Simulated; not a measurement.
# TlBiTe₂: what changed settings do

All trials start from this input:

```yaml
crystal:
  lattice:
    - [2.2633326792, 1.3067357316, 7.7058812461]
    - [-2.2633326792, 1.3067357316, 7.7058812461]
    - [0.0, -2.6134714632, 7.7058812461]
  atoms:
    - { symbol: Tl, position: [0.0, 0.0, 0.0] }
    - { symbol: Bi, position: [0.5, 0.5, 0.5] }
    - { symbol: Te, position: [0.75, 0.75, 0.75] }
    - { symbol: Te, position: [0.25, 0.25, 0.25] }
basis:
  ecutwfc: 420
kpoints:
  mp_grid: { grid: [6, 6, 6] }
hamiltonian:
  xc: pbe
scf:
  occupations: { method: gaussian, width: 0.1 }
output:
  forces: true
  stress: true
  eigenvalues: true
```

Command:

```bash
dft run input.yaml --threads 1 --pin off --max-ram 1331MiB --backend cpu --events-out ev --progress --plain --runs-dir out
```

The run converges in 7 SCF iterations on 32 irreducible k-points: pressure 0.73 GPa, largest force 0.837 eV/Å, gap on the sampled k-points 0.20 eV.

Settings here are deliberately varied, not converged. Each trial's input is given as a difference from the reference's; energies are extrapolated to zero smearing where there is one, and pressure is positive in compression. Charged cells sit in a uniform background, and their pressures hang on that convention.

**Question.** Trial 1:

```diff
+total_charge: 0.5
 kpoints:
-  mp_grid: { grid: [6, 6, 6] }
+  mp_grid: { grid: [7, 1, 1] }
 scf:
+  mixing: { algorithm: anderson, beta: 0.095 }
+  initial_density: { chi_scale: 0, normalization: atom }
+  max_iter: 87
+accuracy: low
```

How does this run end?

**Answer.** The run converges in 15 SCF iterations on 4 irreducible k-points: pressure 4.65 GPa (with the neutralising background of the charged cell), largest force 1.026 eV/Å, no gap. It warns that the mesh lowers the symmetry.

**Question.** Trial 2 (origin moved):

```diff
 crystal:
   atoms:
-    - { symbol: Tl, position: [0.0, 0.0, 0.0] }
-    - { symbol: Bi, position: [0.5, 0.5, 0.5] }
-    - { symbol: Te, position: [0.75, 0.75, 0.75] }
-    - { symbol: Te, position: [0.25, 0.25, 0.25] }
+    - { symbol: Tl, position: [0.63, 0.905, 0.356] }
+    - { symbol: Bi, position: [1.13, 1.405, 0.856] }
+    - { symbol: Te, position: [1.38, 1.655, 1.106] }
+    - { symbol: Te, position: [0.88, 1.155, 0.606] }
 kpoints:
-  mp_grid: { grid: [6, 6, 6] }
+  mp_grid: { grid: [3, 3, 3] }
 hamiltonian:
-  xc: pbe
+  xc: revpbe
+magnetization:
+  spin_polarized: true
```

What does the program give?

**Answer.** The run converges in 11 SCF iterations on 6 irreducible k-points: pressure 1.83 GPa, largest force 0.949 eV/Å, gap on the sampled k-points 0.37 eV, cell moment 0.00 μB. It warns that no starting moments were given. Forces of revPBE on these PAW sets can be off by 10 %.

**Question.** Trial 3:

```diff
-basis:
-  ecutwfc: 420
+basis: {}
 kpoints:
-  mp_grid: { grid: [6, 6, 6] }
+  mp_grid: { grid: [3, 3, 3], shift: [0.5, 0.5, 0.5] }
 hamiltonian:
+  pseudopotentials: { kind: nc }
 output:
-  stress: true
+  stress: false
```

What happens?

**Answer.** The run converges in 9 SCF iterations on 6 irreducible k-points: at 1120 eV, the cutoff that these potentials take when none is typed, largest force 0.969 eV/Å, gap on the sampled k-points 0.92 eV.

**Question.** Trial 4 (strained):

```diff
 crystal:
   lattice:
-    - [2.2633326792, 1.3067357316, 7.7058812461]
-    - [-2.2633326792, 1.3067357316, 7.7058812461]
-    - [0.0, -2.6134714632, 7.7058812461]
+    - [2.3318715663, 1.2250213164, 7.7041146871]
+    - [-2.2565336383, 1.2210424441, 7.6826615327]
+    - [0.0342231595, -2.6280794591, 7.7242536799]
 kpoints:
-  mp_grid: { grid: [6, 6, 6] }
+  mp_grid: { grid: [3, 3, 3] }
 scf:
+  max_iter: 100
```

What happens?

**Answer.** The run converges in 7 SCF iterations on 14 irreducible k-points: energy 8.14 meV per atom above the reference, pressure 0.95 GPa, largest force 0.916 eV/Å, gap on the sampled k-points 0.29 eV.

**Question.** Trial 5:

```diff
 kpoints:
-  mp_grid: { grid: [6, 6, 6] }
+  mp_grid: { grid: [3, 3, 3], shift: [0.5, 0.5, 0.5] }
 scf:
-  occupations: { method: gaussian, width: 0.1 }
+  occupations: { method: cold }
```

What does the program give?

**Answer.** The run converges in 6 SCF iterations on 6 irreducible k-points: energy 13.0 meV per atom above the reference, pressure 0.91 GPa, largest force 0.969 eV/Å, gap on the sampled k-points 0.91 eV.

**Question.** Trial 6:

```diff
 basis:
-  ecutwfc: 420
+  ecutwfc: "28 Ry"
 kpoints:
-  mp_grid: { grid: [6, 6, 6] }
+  mp_grid: { grid: [3, 3, 3] }
```

What does the program give?

**Answer.** The run converges in 7 SCF iterations on 6 irreducible k-points: energy 5.09 meV per atom above the reference, pressure 0.75 GPa, largest force 0.919 eV/Å, gap on the sampled k-points 0.34 eV. It warns that the cutoff lies under the recommended one, 420 eV for these potentials.

Wall-clock times with 4 atoms in the input: PBE single point (6 runs), 4.3 to 28 s each; revPBE single point, 8 s. They ran on one thread (processor not recorded). Each time covers all that its run computed. The program was a development build.
